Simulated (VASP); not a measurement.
The system is ZrSiS.

```xyz
6
Lattice="3.5440 0.0000 0.0000 0.0000 3.5440 0.0000 0.0000 0.0000 8.0550" Properties=species:S:1:pos:R:3 pbc="T T T"
Zr    0.0000    1.7720    2.1950
Zr    1.7720    0.0000    5.8600
Si    0.0000    0.0000    0.0000
Si    1.7720    1.7720    0.0000
S     0.0000    1.7720    5.0102
S     1.7720    0.0000    3.0448
```

Base run:

```yaml
Program: VASP 6.6.1
Functional: PBE
Potentials_or_basis: VASP PAW PBE potentials, release 64 (Zr_sv, Si, S)
Cutoff: 520 eV
k_mesh: 8 × 8 × 4
Occupations: gaussian, width 0.1 eV
Spin: no spin polarisation
```

Its results: band gap on the k mesh none (metal or under the smearing width); pressure 1.9 GPa; largest force 0.330 eV/Å.

Task: The run is repeated on the same cell with these changes: functional from PBE to LDA; potentials or basis from VASP PAW PBE potentials, release 64 (Zr_sv, Si, S) to VASP PAW LDA potentials, release 64 (Zr_sv, Si, S). What comes out?

Result: Band gap on the k mesh none (metal or under the smearing width); pressure -4.9 GPa; largest force 0.241 eV/Å.

Wall time of the runs with 6 atoms in the input: LDA single point, 64 s; PBE single point, 80 s. They ran on one MPI rank of AMD EPYC 9R45 (Zen 5). Launch command: `mpirun -np 1 vasp_std > vasp.out`. Each time covers all that its run computed. The hosts were shared with other jobs, which can slow a run.
